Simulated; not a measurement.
# Hf2H2Pd (P1): convergence with wavefunction cutoff

Aim: find how far wavefunction cutoff must go before the results for Hf2H2Pd settle, at LDA. This setting moves, with any that are tied to it; all else stays.

Everything below comes from runs of the program. Logs are shortened: lines on timing, memory, paths and dates and some standing lists are left out, and cuts for length are marked.

### 1 The cell of the first run

The typed cell holds 5 atoms: a = 6.452 Å, b = 6.452 Å, c = 6.452 Å, α = 150.91°, β = 150.91°, γ = 41.61°.

The cell comes from a database or a generator and needn't be the stable form of this composition.

The cell isn't the ideal one: atoms moved at random, drawn with an rms of 0.05 Å.

### 2 With wavefunction cutoff 200 eV

Contents of input.yaml:

```yaml
crystal:
  lattice:
    - [-1.620448, 1.620448, 6.030915]
    - [1.620448, -1.620448, 6.030915]
    - [1.620448, 1.620448, -6.030915]
  atoms:
    - { symbol: Hf, position: [0.356747, 0.355182, 0.001513] }
    - { symbol: Hf, position: [0.641223, 0.651902, 0.006293] }
    - { symbol: Pd, position: [-0.012746, -0.001765, -0.012884] }
    - { symbol: H, position: [0.263865, 0.75217, 0.511376] }
    - { symbol: H, position: [0.740354, 0.243232, 0.492462] }
hamiltonian:
  xc: lda
  pseudopotentials: { kind: paw }
kpoints:
  mp_grid: { grid: [6, 6, 8] }
scf:
  occupations: { method: fermi_dirac, width: 0.05 }
output:
  forces: true
  stress: true
  eigenvalues: true
basis:
  ecutwfc: "200 eV"
```

Potentials or basis: built-in PAW.

Run with:

```bash
$ dft run input.yaml --threads 2 --pin off --max-ram 5632MiB --backend cpu --events-out ev --progress --plain --runs-dir out
```

What it wrote:

```text
Warning: basis.ecutwfc = 200 eV is below the records' recommended 420 eV, and the density's cutoff is lower with it unless basis.ecutrho_ratio is high enough to keep the records' density cutoff: compare with a run at a higher cutoff
Warning: RAYON_NUM_THREADS=2 ignored (pool sized by the plan → 2); use --threads N
basis.fft_grid_basis auto: the FFT boxes are laid along the combinations [[1, 0, 1], [0, 1, 1], [0, 0, 1]] of the cell's own vectors, 3.241, 3.241 and 6.452 Å long. The dense box has 15×15×30 points. Along the cell's own vectors, as sized, it would have 30×30×30, 4.00 times as many. basis.fft_grid_basis: typed keeps the cell's own vectors: state it where this run's energies or levels are differenced outside the engine with another run's, or held beside a run that keeps those vectors.
Engine: dft, aarch64-unknown-linux-gnu
Pseudopotentials: kind: paw
Pseudopotential: Hf, paw, valence charge 26, recommended cutoff 420 eV (normal), Hf.paw
Pseudopotential: Pd, paw, valence charge 18, recommended cutoff 420 eV (normal), Pd.paw
Pseudopotential: H, paw, valence charge 1, recommended cutoff 420 eV (normal), H.paw
Functional definition: SPW92
  exchange = slater_x
  correlation = pw_c
Crystal: 5 atoms, lattice volume = 63.345 Å³
Basis set: ecut = 200 eV, 417 PW (Γ), FFT grids on a1+a3, a2+a3, a3
Bands: 44, of which v1, the nominal top of the filled ones, is band 36 counted from 1 (35 counted from 0)
Symmetry: 1 space group operations
Space group: P1 (ITA 1), of the structure as read, at distance tolerance 4.0e-5 Å
k-points: 148 of 288 (time reversal used)
Non-local potential: Hf, projectors of the file, l = 0: 3, l = 1: 2, l = 2: 2, l = 3: 3
Non-local potential: Pd, projectors of the file, l = 0: 2, l = 1: 2, l = 2: 2, l = 3: 1
Non-local potential: H, projectors of the file, l = 0: 2, l = 1: 1
PAW form: soft (Blöchl's): semilocal exchange-correlation on the pseudo side does not see the compensation charge
PAW frozen core: Hf, regenerated for the run's functional, and the local potential with it (the file was generated under x = pbe(κ = 0.804, μ = 0.2195149727645171), c = pbe(β = 0.06672455060314922))
PAW frozen core: Pd, regenerated for the run's functional, and the local potential with it (the file was generated under x = pbe(κ = 0.804, μ = 0.2195149727645171), c = pbe(β = 0.06672455060314922))
PAW one-centre angular grid: Hf, 590 points (default); XC on 64 Gauss nodes
PAW one-centre angular grid: Pd, 590 points (default); XC on 64 Gauss nodes
PAW one-centre angular grid: H, 110 points (default); XC on 64 Gauss nodes
Initial density: superposition of atomic densities (neutral atoms: chi_scale 0, normalization atom), corrected by the library's trained network
Initial wavefunctions: pseudopotential atomic-orbital guess
Functional: x = slater, c = lda
SCF iter   1: F=—  HF=-37813.424198 eV  |F-HF|=—  |Δ(HF+E_count)|=         —  Δρ=1.22e-1  dr2=7.36e0  ethr=1.77e-3  ⟨swp⟩=3.6  Hψ=18512  notcnv=0
preconditioner: auto → Kerker (q_TF=auto, 2.787 Å⁻¹)  [metal: Δε(μ)=0.013 eV  Ē_g=16.218 eV  σ=0.050 eV  W_gap=0.07  n_scr=24 (ndim 8)  ℏωp=36.1 eV  f_vac=0.000  D(μ)=3.73/eV (n_scr^D=42)]
SCF iter   2: F=—  HF=-37809.243739 eV  |F-HF|=—  |Δ(HF+E_count)|=    4.18e0  Δρ=5.33e-2  dr2=1.51e0  ethr=1.77e-3  ⟨swp⟩=2.0  Hψ=14044  notcnv=0  defer=164
SCF iter   3: F=—  HF=-37808.606022 eV  |F-HF|=—  |Δ(HF+E_count)|=   6.38e-1  Δρ=1.19e-2  dr2=1.36e-1  ethr=1.77e-3  ⟨swp⟩=2.0  Hψ=12696  notcnv=0  defer=164
SCF iter   4: F=—  HF=-37808.566940 eV  |F-HF|=—  |Δ(HF+E_count)|=   3.91e-2  Δρ=2.47e-3  dr2=8.45e-3  ethr=1.90e-4  ⟨swp⟩=2.0  Hψ=8968  notcnv=0  defer=163
SCF iter   5: F=—  HF=-37808.565482 eV  |F-HF|=—  |Δ(HF+E_count)|=   1.46e-3  Δρ=9.71e-4  dr2=5.22e-4  ethr=1.17e-5  ⟨swp⟩=2.0  Hψ=11570  notcnv=0  defer=163
SCF iter   6: F=—  HF=-37808.565300 eV  |F-HF|=—  |Δ(HF+E_count)|=   1.82e-4  Δρ=1.91e-4  dr2=6.26e-5  ethr=7.25e-7  ⟨swp⟩=2.1  Hψ=11570  notcnv=0  defer=163
SCF iter   7: F=—  HF=-37808.565294 eV  |F-HF|=—  |Δ(HF+E_count)|=   5.77e-6  Δρ=5.62e-5  dr2=4.69e-6  ethr=8.69e-8  ⟨swp⟩=2.0  Hψ=11461  notcnv=0  defer=163
SCF iter   8: F=—  HF=-37808.565293 eV  |F-HF|=—  |Δ(HF+E_count)|=   8.01e-7  Δρ=1.14e-5  dr2=1.49e-7  ethr=6.52e-9  ⟨swp⟩=2.0  Hψ=7777  notcnv=0  defer=163
SCF iter   9: F=-37808.565293 eV  HF=-37808.565293 eV  |F-HF|=9.60e-9  |Δ(HF+E_count)|=   4.20e-8  Δρ=2.31e-6  dr2=1.19e-8  ethr=1.39e-10  ⟨swp⟩=7.5  Hψ=19988  notcnv=0
SCF 1 converged in 9 iterations: F = -37808.565293 eV  dr2 = 1.19e-8
SCF converged after 9 iterations
Free energy (F): -37808.565293 eV
Harris-Foulkes:  -37808.565293 eV  (|F-HF|=9.60e-9)
Internal energy: -37808.531864 eV  (E = F + TS)
E sigma→0 (E₀):  -37808.548578 eV
Entropy (-TS):   -0.033429 eV (-6.686 meV/atom)
Fermi energy:    19.053706 eV
--- Per-component energies (eV) ---
  E_band       = -349.969689
  E_kinetic    = 1451.218731
  E_local      = -12196.763998  (includes V_loc(G=0)·N_el)
  E_nonlocal   = -2132.140062
  E_hartree    = 5578.698131
  E_xc         = -793.067363
  E_vxc        = -784.228872  (∫ρ·V_xc dr)
  E_paw        = -17138.976594  (= ΣΔE_a)
  E_vpaw       = 2154.520854  (= ΣTr[D̂ρ^β])
  E_aug_tail   = 0.025030  (compensation charges beyond the density's cutoff)
  E_ewald      = -12583.120958
  E_core_change = 5.595219  (= ΣΔE_core)
  E_smearing   = -0.033429  (= −TS)
  E_closure    = 0.000000  (closes the sum)
  Σ components = -37808.565293   (vs F -37808.565293, Δ=0.00e0)
--- Forces (eV/Å), atoms counted from 1 ---
  atom   1  Hf    -0.07492321     0.00397589    -0.15647201
  atom   2  Hf    -0.10689852     0.08742177     0.10088507
  atom   3  Pd    -0.00099214     0.01121459    -0.00545140
  atom   4  H      0.04228758    -0.17552017    -0.14692609
  atom   5  H      0.14077512     0.07258109     0.20781706
  max |Σ_I F_I| component: 3.27e-4 eV/Å
--- Stress (GPa, compression-positive) ---
       -8.369271      -0.208710       0.203050
       -0.208710      -9.573070      -0.160391
        0.203050      -0.160391      -5.472816
  P = ⅓ Tr σ = -7.8051 GPa (-78.051 kbar)
--- Band table (eV; the first three rows and the last of 148) ---
  k-point 0: bands = ["-68.8097", "-45.2912", "-45.2464", "-33.6315", "-33.6285", "-33.5467", "-13.2563", "-12.9964", "-12.9336", "-12.9318", "-12.9139", "-12.9110", "0.6850", "0.6859", "0.7109", "0.7830", "0.7887", "0.7907", "0.7924", "0.7986", "0.8006", "0.8031", "0.8063", "0.8149", "0.8183", "0.9006", "9.2060", "13.8813", "14.1613", "14.1929", "14.8979", "15.6011", "15.6029", "15.6925", "15.7641", "18.9042", "20.2235", "20.5203", "20.5454", "21.6213", "21.6538", "22.4291", "22.8813", "23.2904"]
  k-point 1: bands = ["-68.8082", "-45.2671", "-45.2492", "-33.6104", "-33.5722", "-33.5333", "-13.2791", "-13.0172", "-12.9635", "-12.9457", "-12.9168", "-12.9008", "0.7007", "0.7032", "0.7091", "0.7679", "0.7738", "0.7872", "0.8038", "0.8058", "0.8090", "0.8277", "0.8381", "0.8669", "0.8734", "0.8747", "9.7162", "14.0972", "14.1235", "14.3881", "14.8717", "15.5127", "15.5222", "15.8110", "16.1894", "19.1702", "19.7003", "20.2264", "20.3428", "21.3854", "21.4597", "22.6358", "23.2795", "23.7316"]
  k-point 2: bands = ["-68.8066", "-45.2526", "-45.2357", "-33.5704", "-33.5491", "-33.5127", "-13.2619", "-13.0898", "-13.0707", "-12.9987", "-12.9789", "-12.9299", "0.7148", "0.7353", "0.7413", "0.7552", "0.7620", "0.8081", "0.8129", "0.8186", "0.8228", "0.8457", "0.8483", "0.8645", "0.8758", "0.8994", "10.9430", "13.7448", "14.7879", "14.8188", "14.9945", "15.1459", "15.2526", "15.5627", "17.1819", "19.7772", "19.8056", "19.9772", "20.5560", "20.9602", "21.1613", "21.5936", "24.0413", "24.8150"]
  k-point 147: bands = ["-68.8090", "-45.2763", "-45.2552", "-33.6308", "-33.6283", "-33.5020", "-13.1880", "-13.0388", "-12.9350", "-12.9325", "-12.9016", "-12.8997", "0.6850", "0.7291", "0.7458", "0.7468", "0.7726", "0.7801", "0.7821", "0.7828", "0.8155", "0.8163", "0.8184", "0.8675", "0.8711", "0.8744", "9.6790", "12.6386", "13.4496", "14.2473", "15.3038", "15.5205", "15.5272", "15.9609", "18.1114", "18.5356", "19.0054", "19.7508", "19.7802", "22.6460", "23.2887", "23.3268", "23.5633", "23.8985"]
```

Wall time 6.7 s (2 threads of Arm Neoverse V2, shared host); peak memory 0.37 GiB.

What came out:

```yaml
Free_energy: -37808.5653 eV
Pressure: -7.8 GPa
Largest_force: 0.261 eV/Å
Band_gap_on_the_k_mesh: none (metal or under the smearing width)
```

### 3 With wavefunction cutoff 250 eV

input.yaml, as its differences from that of step 2:

```diff
@@ -23,2 +23,2 @@
 basis:
-  ecutwfc: "200 eV"
+  ecutwfc: "250 eV"
```

Potentials or basis: built-in PAW.

Run with:

```bash
$ dft run input.yaml --threads 2 --pin off --max-ram 5632MiB --backend cpu --events-out ev --progress --plain --runs-dir out
```

It took 8.6 s on 2 threads of Arm Neoverse V2, shared host; peak memory 0.4 GiB.

What came out:

| Property | Result |
| --- | --- |
| Free energy | -37828.3664 eV |
| Pressure | -9.2 GPa |
| Largest force | 0.607 eV/Å |
| Band gap on the k mesh | none (metal or under the smearing width) |

### 4 With wavefunction cutoff 300 eV

input.yaml, as its differences from that of step 3:

```diff
@@ -23,2 +23,2 @@
 basis:
-  ecutwfc: "250 eV"
+  ecutwfc: "300 eV"
```

Run with:

```bash
$ dft run input.yaml --threads 2 --pin off --max-ram 5632MiB --backend cpu --events-out ev --progress --plain --runs-dir out
```

Wall time 9.7 s (2 threads of Arm Neoverse V2, shared host); peak memory 0.44 GiB.

What came out:

* Free energy: -37831.9157 eV
* Pressure: -9.0 GPa
* Largest force: 0.682 eV/Å
* Band gap on the k mesh: none (metal or under the smearing width)

### 5 With wavefunction cutoff 350 eV

input.yaml, as its differences from that of step 4:

```diff
@@ -23,2 +23,2 @@
 basis:
-  ecutwfc: "300 eV"
+  ecutwfc: "350 eV"
```

Run with:

```bash
$ dft run input.yaml --threads 2 --pin off --max-ram 5632MiB --backend cpu --events-out ev --progress --plain --runs-dir out
```

Run time: 11 s. Hardware: 2 threads of Arm Neoverse V2, shared host; peak memory 0.47 GiB.

Results:

```yaml
Free_energy: -37832.3353 eV
Pressure: -9.0 GPa
Largest_force: 0.701 eV/Å
Band_gap_on_the_k_mesh: none (metal or under the smearing width)
```

### 6 With wavefunction cutoff 400 eV

input.yaml, as its differences from that of step 5:

```diff
@@ -23,2 +23,2 @@
 basis:
-  ecutwfc: "350 eV"
+  ecutwfc: "400 eV"
```

Potentials or basis: built-in PAW.

Run with:

```bash
$ dft run input.yaml --threads 2 --pin off --max-ram 5632MiB --backend cpu --events-out ev --progress --plain --runs-dir out
```

Run time: 15 s. Hardware: 2 threads of Arm Neoverse V2, shared host; peak memory 0.51 GiB.

It converged, with:

```
Free energy            : -37832.3705 eV
Pressure               : -9.0 GPa
Largest force          : 0.700 eV/Å
Band gap on the k mesh : none (metal or under the smearing width)
```

### 7 With wavefunction cutoff 450 eV

input.yaml, as its differences from that of step 6:

```diff
@@ -23,2 +23,2 @@
 basis:
-  ecutwfc: "400 eV"
+  ecutwfc: "450 eV"
```

Run with:

```bash
$ dft run input.yaml --threads 2 --pin off --max-ram 5632MiB --backend cpu --events-out ev --progress --plain --runs-dir out
```

Wall time 20 s (2 threads of Arm Neoverse V2, shared host); peak memory 0.55 GiB.

It converged, with:

| Item | Value |
| --- | --- |
| Free energy | -37832.3771 eV |
| Pressure | -9.0 GPa |
| Largest force | 0.698 eV/Å |
| Band gap on the k mesh | none (metal or under the smearing width) |

### 8 With wavefunction cutoff 500 eV

input.yaml, as its differences from that of step 7:

```diff
@@ -23,2 +23,2 @@
 basis:
-  ecutwfc: "450 eV"
+  ecutwfc: "500 eV"
```

Run with:

```bash
$ dft run input.yaml --threads 2 --pin off --max-ram 5632MiB --backend cpu --events-out ev --progress --plain --runs-dir out
```

Run time: 18 s. Hardware: 2 threads of Arm Neoverse V2, shared host; peak memory 0.59 GiB.

It converged, with:

```yaml
Free_energy: -37832.3796 eV
Pressure: -9.0 GPa
Largest_force: 0.697 eV/Å
Band_gap_on_the_k_mesh: none (metal or under the smearing width)
```

### 9 With wavefunction cutoff 600 eV

input.yaml, as its differences from that of step 8:

```diff
@@ -23,2 +23,2 @@
 basis:
-  ecutwfc: "500 eV"
+  ecutwfc: "600 eV"
```

Potentials or basis: built-in PAW.

Run with:

```bash
$ dft run input.yaml --threads 2 --pin off --max-ram 5632MiB --backend cpu --events-out ev --progress --plain --runs-dir out
```

Wall time 27 s (2 threads of Arm Neoverse V2, shared host); peak memory 0.69 GiB.

The run converged. Its results:

```yaml
Free_energy: -37832.3809 eV
Pressure: -9.0 GPa
Largest_force: 0.697 eV/Å
Band_gap_on_the_k_mesh: none (metal or under the smearing width)
```

### 10 With wavefunction cutoff 800 eV

input.yaml, as its differences from that of step 9:

```diff
@@ -23,2 +23,2 @@
 basis:
-  ecutwfc: "600 eV"
+  ecutwfc: "800 eV"
```

Run with:

```bash
$ dft run input.yaml --threads 2 --pin off --max-ram 5632MiB --backend cpu --events-out ev --progress --plain --runs-dir out
```

It took 40 s on 2 threads of Arm Neoverse V2, shared host; peak memory 0.9 GiB.

Results (log left out):

```yaml
Free_energy: -37832.3822 eV
Pressure: -9.0 GPa
Largest_force: 0.696 eV/Å
Band_gap_on_the_k_mesh: none (metal or under the smearing width)
```

### 11 Result

| wavefunction cutoff | energy less the tightest run, at zero smearing (meV/atom) | pressure (GPa) | largest force (eV/Å) | SCF cycles | CPU time (s) | peak memory (GiB) |
| --- | --- | --- | --- | --- | --- | --- |
| 200 eV | 4763.18 | -7.81 | 0.261 | 9 | 13 | 0.37 |
| 250 eV | 803.16 | -9.23 | 0.607 | 9 | 17 | 0.4 |
| 300 eV | 93.32 | -8.95 | 0.682 | 8 | 19 | 0.44 |
| 350 eV | 9.40 | -8.99 | 0.701 | 8 | 22 | 0.47 |
| 400 eV | 2.35 | -8.99 | 0.700 | 9 | 29 | 0.51 |
| 450 eV | 1.02 | -9.02 | 0.698 | 9 | 39 | 0.55 |
| 500 eV | 0.52 | -9.02 | 0.697 | 8 | 37 | 0.59 |
| 600 eV | 0.26 | -9.03 | 0.697 | 8 | 53 | 0.69 |
| 800 eV | 0.00 | -9.03 | 0.696 | 9 | 79 | 0.9 |

Against the tightest run, the energy stays within 1 meV/atom from 500 eV on; the pressure stays within 0.1 GPa from 300 eV on; the largest force stays within 0.005 eV/Å from 350 eV on. The tightest run that finished is the yardstick and may itself not be fully converged.

Caveats: the PAW data sets come from PBE, with cores solved anew for the run's functional, which leaves a small shift of forces and pressure.
